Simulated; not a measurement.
# Si on a Ga site in GaAs

All numbers are calculated (PBEsol, collinear spin where a state has unpaired electrons to hold, no spin-orbit coupling; PAW set soft_2, 420 eV, k-mesh 2×2×2 shifted by half a step), not measured.

The relaxed host crystal (Kohn–Sham gap 0.43 eV over the whole zone):

```
Ga As
1.0
     0.00000    2.82893    2.82893
     2.82893    0.00000    2.82893
     2.82893    2.82893    0.00000
Ga As
1 1
Cartesian
  0.0000 0.0000 0.0000
  1.4145 1.4145 1.4145
```

Supercell of 32 atoms, rows of the matrix [[-1,-1,3],[-1,-1,-1],[3,-1,-1]] times the cell vectors; Si on a Ga site at (0.000, 0.000, 0.000) in fractions of the cell above. Atoms are relaxed at the host's cell; charged cells sit in a uniform background.

The defect was relaxed in the charges +1, 0. Distances from the Si atom (Å), by shell of the perfect crystal:

| shell | perfect crystal | state A | state B |
| --- | --- | --- | --- |
| 4 As | 2.45 | 2.41 | 2.40 |

| state | moment of the cell (μB) | moment on Si (μB) | gap of the cell on the mesh (eV) | carriers |
| --- | --- | --- | --- | --- |
| A | 0.45 | 0.01 | 0.00 | in a band of the host or near its edge |
| B | 0.00 | 0.00 | 1.78 | none in the bands |

On this mesh the host's own supercell has a gap of 2.03 eV.

Which state has which charge?

A has charge 0; B has charge +1.

At charge 0 a carrier lies in a band of the host or at its edge (levels aligned by the semicore states), so it isn't shown to be bound to the defect (semilocal functionals spread carriers too far and can miss a bound one), and no level is taken from that state.

Where are the charge-transition levels, and which charge is stable?

No transition between neighbouring charges can be given. At the conduction band bottom the charges +1 and 0 tie once band filling is counted. Lowest charge for a Fermi level at the valence band top: +1, at mid gap: +1 (among the charges +1, 0). With the Fermi level at the valence band top the state +1 costs 0.44 eV, and 0.65 eV with the Fermi level at mid gap, which lies 0.21 eV above the valence band top; atoms are taken from and to the elements' standard states.

No formation energy is given for the neutral state, since the neutral cell holds a carrier in a band.

Relaxed cell at charge +1:

```
GaAs Si_Ga charge 1
1.0
     5.6579    5.6579   -5.6579
    -5.6579   -5.6579   -5.6579
    -5.6579    5.6579    5.6579
Si Ga As
1 15 16
Direct
  0.2500 0.5000 0.2500
  0.5025 0.2532 0.2500
  0.7500 0.0000 0.2500
  0.7500 0.5000 0.7500
  0.0032 0.5000 0.5025
  0.2500 0.2532 0.5025
  0.4968 0.9993 0.4968
  0.7493 0.7468 0.4968
  0.0032 0.7525 0.2500
  0.5025 0.5000 0.0032
  0.7507 0.2475 0.9975
  0.9975 0.2475 0.7507
  0.2500 0.0000 0.7500
  0.4968 0.7468 0.7493
  0.9975 0.0007 0.9975
  0.2500 0.7525 0.0032
  0.2500 0.5000 0.0052
  0.5020 0.2499 0.9999
  0.7479 0.9979 0.9980
  0.7521 0.5000 0.5001
  0.0052 0.5000 0.2500
  0.2500 0.2552 0.2500
  0.5001 0.0021 0.2500
  0.7521 0.7501 0.2500
  0.9999 0.7520 0.9999
  0.5001 0.5000 0.7521
  0.7479 0.2480 0.7479
  0.9999 0.2499 0.5020
  0.2500 0.0021 0.5001
  0.4948 0.7448 0.4948
  0.9980 0.9979 0.7479
  0.2500 0.7501 0.7521
```

Caveats: semilocal functionals make gaps too small, which shifts levels too; small supercell, so energies and levels can be off by tenths of an eV; the atoms kept the symmetry of the start, so a distorted state could lie lower; the program doubts the potential alignment, as is usual in cells this small.

Time and hardware: 6 of the runs behind this needed 1.3 to 90 s of wall time each (median 7.7 s), on 8 threads of Arm Neoverse V2. For example: PBEsol cell relaxation (2 atoms), 2.4 s; PBEsol phonon run, 7.3 s; PBEsol single point (32 atoms), 8.2 s; PBEsol relaxation (2 runs, 32 atoms), 22 to 90 s each. Launch command: `dft run input.yaml --threads 8 --pin off --max-ram 16384MiB --backend cpu --events-out ev --progress --plain --runs-dir out`. The times give a sense of scale, and aren't a controlled comparison. The machines were shared, so the times are rough. The program was a development build.
